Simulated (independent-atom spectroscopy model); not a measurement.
Electron backscattering and penetration of Sr₂CaWO₆

Material: Sr₂CaWO₆, density 5.714 g/cm³ (from a DFT-relaxed cell). Simulated by single-scattering Monte Carlo in a thick homogeneous target (6000 tracks per energy, so values carry statistical noise): Dirac partial-wave elastic cross sections of free atoms and continuous slowing down by the Joy-Luo formula, without straggling or secondary electrons. Tracks are followed down to 3 % of the beam energy or 100 eV, whichever is larger.

Input settings:

```yaml
task: "sem"
elements: ["Sr", "Ca", "W", "O"]
counts: [2, 1, 1, 6]
density: 5.714   # g/cm^3
beam_energy: [3, 5, 50]   # keV
tilt: 0   # deg
```

Beam tilt 0° from the normal.

```
beam (keV)  backscatter coefficient  mean exit energy / beam energy  depth holding 99 % of tracks (nm)  median deposition depth (nm)  radius holding 90 % of exits (nm)
         3                     0.32                            0.70                                 86                            26                                 41
         5                     0.33                            0.71                                180                            56                                 91
        50                     0.37                            0.72                               7200                          2200                               4000
```

Run: 1.6 s of CPU time on 1 thread of Intel(R) Xeon(R) Processor @ 2.60GHz (shared host), peak memory 0.87 GiB.
